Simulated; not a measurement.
# Si3N4 (P31c): the band gap by level of theory

All numbers come from a PAW code. No spin polarisation and no zero-point or thermal motion.

Structure: Si3N4 (P31c) from a database of computed structures, at its r2SCAN minimum. The symmetry is P31c (No. 159, trigonal); conventional cell a = 7.752 Å, c = 5.619 Å, 10.45 Å³ an atom. Si has 4 N at 1.73–1.75 Å; Si has 4 N at 1.72–1.74 Å; N has 3 Si at 1.74–1.75 Å; N has 3 Si at 1.73 Å; N has 3 Si at 1.72–1.74 Å.

```cif
data_structure
_symmetry_space_group_name_H-M 'P31c'
_symmetry_Int_Tables_number 159
_cell_length_a 7.7523
_cell_length_b 7.7523
_cell_length_c 5.6193
_cell_angle_alpha 90.000
_cell_angle_beta 90.000
_cell_angle_gamma 120.000
_cell_volume 292.47
loop_
_atom_site_label
_atom_site_type_symbol
_atom_site_symmetry_multiplicity
_atom_site_Wyckoff_symbol
_atom_site_fract_x
_atom_site_fract_y
_atom_site_fract_z
_atom_site_occupancy
Si1 Si 6 c 0.08204 0.56957 0.19631 1
Si2 Si 6 c 0.91372 0.16716 0.98848 1
N1 N 6 c 0.34467 0.39021 0.46903 1
N2 N 2 a 0.00000 0.00000 0.98915 1
N3 N 6 c 0.99659 0.31481 0.73492 1
N4 N 2 b 0.66667 0.33333 0.64074 1
```

Relaxed lattice by functional, symmetry kept:
```
functional  k mesh  a (Å)  c (Å)  volume (Å³/atom)
       PBE   6×6×4  7.812  5.662             10.69
    r2SCAN   6×6×4  7.752  5.619             10.45
```

Gaps on the r2SCAN cell, each the least over its mesh and the special points:

| level | k mesh | gap (eV) | kind | edges | least direct gap (eV) |
| --- | --- | --- | --- | --- | --- |
| PBE | 6×6×4 | 4.73 | indirect | K → Γ | 4.79 |
| r2SCAN | 6×6×4 | 5.34 | indirect | K → Γ | 5.40 |
| HSE06 | 3×3×4 | 6.14 | indirect | M → Γ | 6.20 |
| PBE0 | 3×3×4 | 6.90 | indirect | M → Γ | 6.96 |

PBE: smearing of 0.02 eV; the others have fixed occupations.
Wave cutoffs: 420 eV, 500 eV (r2SCAN).

HSE06 gives an indirect gap of 6.14 eV, from M to Γ; the least direct gap is 6.20 eV at Γ.

r2SCAN covers 43 % of the step from PBE to HSE06. Among these functionals the gap stays indirect.

r2SCAN (ground state on 6×6×4): The clamped-ion dielectric constant comes out as 4.03 along x and y, 3.98 along z. Born charges, averaged over directions: Si +3.35, N -2.53 to -2.47 e. The program notes that the ground state's band table doesn't vouch for all the bands that the response reads.

The meshes of the hybrids are coarse, so their gaps aren't converged to the digits shown.

Time and hardware: 7 timed runs behind this (inputs of 28 atoms) took 6.2 to 95 s of wall time each (median 11 s), on one NVIDIA H100 GPU, with 4 threads of AMD EPYC 7R13 (Zen 3). Among them: PBE band structure, 6.2 s; r2SCAN single point, 8.1 s; PBE relaxation, 8.3 s; r2SCAN relaxation, 11 s; HSE06 single point, 81 s; PBE0 single point, 95 s. Each time covers all that its run computed. The hosts were shared, and the program was a development build.
